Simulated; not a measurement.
## LuB2Ru3 with hamiltonian.xc changed

Level of theory: PBEsol, no spin polarisation, scalar-relativistic; plane waves to 420 eV (PAW set soft_2), k-mesh 9×9×10. These are the settings of the reference run.

Cell:

```
Lu B Ru
1.0
     5.41525    0.00000    0.00000
    -2.70762    4.68974    0.00000
     0.00000    0.00000    2.99137
Lu B Ru
1 2 3
Direct
  0.00000 0.00000 0.00000
  0.33333 0.66667 0.00000
  0.66667 0.33333 0.00000
  0.50000 0.00000 0.50000
  0.50000 0.50000 0.50000
  0.00000 0.50000 0.50000
```

The reference run of this cell is solved again as a single point with these keys changed:

| key | reference run | changed run |
| --- | --- | --- |
| hamiltonian.xc | pbesol | pbe |

Q: How far do the results move?

A: 

```
            quantity  reference run  changed run
      pressure (GPa)            0.0          7.3
largest force (eV/Å)           0.00         0.00
gap on the mesh (eV)           0.00         0.00
```

The Hamiltonian isn't the same, so energies aren't compared. It took 7 iterations from the trained starting density.

Caveats: a single point, atoms not relaxed again.

Time and hardware: of two timed runs behind this (inputs of 6 atoms), the shorter needed 1.9 s of wall time and the longer 11 s, on 8 threads of Arm Neoverse V2. Of these: PBEsol cell relaxation, 11 s. The hosts were shared, so the times are rough. The program was a development build.
